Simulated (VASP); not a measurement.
Input of a VASP 6.6.1 run:

File run.py:

```python
from ase.calculators.vasp import Vasp
from ase.dft.bandgap import bandgap
from ase.spacegroup import crystal

atoms = crystal(
    ['Zn', 'Ti'],
    basis=[[0.5, 0.0, 0.5], [0.0, 0.0, 0.0]],
    spacegroup=221,
    setting=1,
    cellpar=[3.88083322, 3.88083322, 3.88083322, 90.0, 90.0, 90.0],
    primitive_cell=True,
)
calc = Vasp(
    directory='calc',
    xc='lda',
    pp='LDA',
    setups='minimal',
    prec='Accurate',
    encut=500,
    ediff=1e-06,
    ismear=0,
    sigma=0.05,
    lreal=False,
    lasph=True,
    nelm=80,
    algo='Normal',
    isif=2,
    lwave=False,
    lcharg=True,
    lelf=True,
    lvhar=True,
    kpts=[7, 7, 7],
    gamma=True,
)
atoms.calc = calc

print('energy (eV):', atoms.get_potential_energy())
print('free energy (eV):', atoms.get_potential_energy(force_consistent=True))
print('forces (eV/A):')
print(atoms.get_forces())
print('stress (eV/A^3, Voigt):', atoms.get_stress())
print('Fermi level (eV):', calc.get_fermi_level())
gap, top, bottom = bandgap(calc)
print('band gap (eV):', gap, 'from (spin, k, band)', top, 'to', bottom)
```

Potentials or basis: VASP PAW LDA potentials, release 64 (Zn, Ti).

The run is started by

```sh
$ python run.py
```

**Question.** Predict the band gap on the k mesh.

**Answer.** None (metal or under the smearing width).

**Question.** Predict the pressure.

**Answer.** -6.3 GPa.

Run time: the LDA single point behind this (4 atoms in its input) took 50 s (wall time) on one MPI rank of AMD EPYC 7R43 (Zen 3). The host was shared, so the time is rough.
